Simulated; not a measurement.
Runs of the program on TiFe. It takes space group Pm-3m (No. 221, cubic). Conventional cell: a = 2.976 Å, b = 2.976 Å, c = 2.976 Å, α = 90.00°, β = 90.00°, γ = 90.00°. Fe (site symmetry m-3m) is surrounded by 8 Ti at 2.58 Å. Ti (site symmetry m-3m) is surrounded by 8 Fe at 2.58 Å.

| spin | fixed moment (μB) | pressure (GPa) | moment (μB) |
| --- | --- | --- | --- |
| collinear, ferromagnetic start | 5.0 | 27.9 | 5.00 |
| collinear, ferromagnetic start | 6.0 | 39.6 | 6.00 |
| collinear, ferromagnetic start | 3.0 | 9.7 | 3.00 |
| collinear, ferromagnetic start | 4.0 | 18.4 | 4.00 |
| collinear, program default start | 0.0 | (a) | 0.00 |

Alike in all rows: task single point; level PBEsol; potentials or basis built-in PAW; cell as given; k mesh 8 × 8 × 8; cutoff (eV) 420; smearing fermi-dirac 0.05 eV.

Question: Estimate the missing entries.

Answer: (a) -11.4.

Caveats: the total moment is fixed, so each spin has its own Fermi level; the PAW data sets come from PBE, with cores solved anew for the run's functional, which leaves a small shift of forces and pressure; the thresholds are loose for stress; the pressure on the cell as given is tens of GPa (some runs).

Cost: 5 timed runs behind this (PBEsol single point; inputs of 2 atoms) took 1.1 to 1.7 s of wall time each (median 1.3 s), on 2 threads of Arm Neoverse V2. Launch command: `dft run input.yaml --threads 2 --pin off --max-ram 5632MiB --backend cpu --events-out ev --progress --plain --runs-dir out`. The hosts were shared with other jobs. The program was a development build.
